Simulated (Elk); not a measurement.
CsH under changes of volume

One of the cells (32.401 Å³/atom); the others are scaled copies at fixed shape and fractional positions:

```
Cs H
1.0
     0.00000    3.18800    3.18800
     3.18800    0.00000    3.18800
     3.18800    3.18800    0.00000
Cs H
1 1
Direct
  0.00000 0.00000 0.00000
  0.50000 0.50000 0.50000
```

* Program: Elk 11.2.3 (patched build)
* Functional: LDA
* Potentials or basis: APW+lo converged
* rgkmax: 10
* k mesh: 7 × 7 × 7
* Occupations: fermi-dirac, width 0.05 eV
* Spin: no spin polarisation

| volume (Å³/atom) | energy over the lowest point (meV/atom) | gap on the mesh (eV) |
| --- | --- | --- |
| 30.457 | 0.00 | 2.17 |
| 31.105 | 3.53 | 2.19 |
| 31.753 | ? | ? |
| 32.401 | 12.42 | 2.23 |
| 33.049 | 17.68 | 2.25 |
| 33.697 | 23.59 | 2.27 |
| 34.345 | 29.87 | 2.29 |

**Question.** What does the run at 31.753 Å³/atom give?

**Answer.** Energy over the lowest point 7.66 meV/atom; gap on the mesh 2.21 eV.

Worked out: A Birch-Murnaghan fit of order 3 (a polynomial in V^(-2/3)) to the other rows has no minimum within the range. It gives 7.67 meV/atom at 31.753 Å³/atom, against the run's 7.66. A straight line through the other rows of the gap, of slope 0.997 eV per unit of ln V (its deformation potential), gives 2.21 eV, against the run's 2.21.

Energies are extrapolated to zero smearing.

Caveats: spin-orbit coupling is left out, which moves the levels of the heavy elements; an odd mesh through Γ misses points on the zone boundary, where band edges often lie.

Time and hardware: 7 timed runs behind this (LDA equation of state; inputs of 2 atoms) needed 64 to 76 s of wall time each (median 69 s), on 2 threads of Arm Neoverse V1. Launch command: `OMP_NUM_THREADS=2 elk`. The hosts were shared with other jobs.
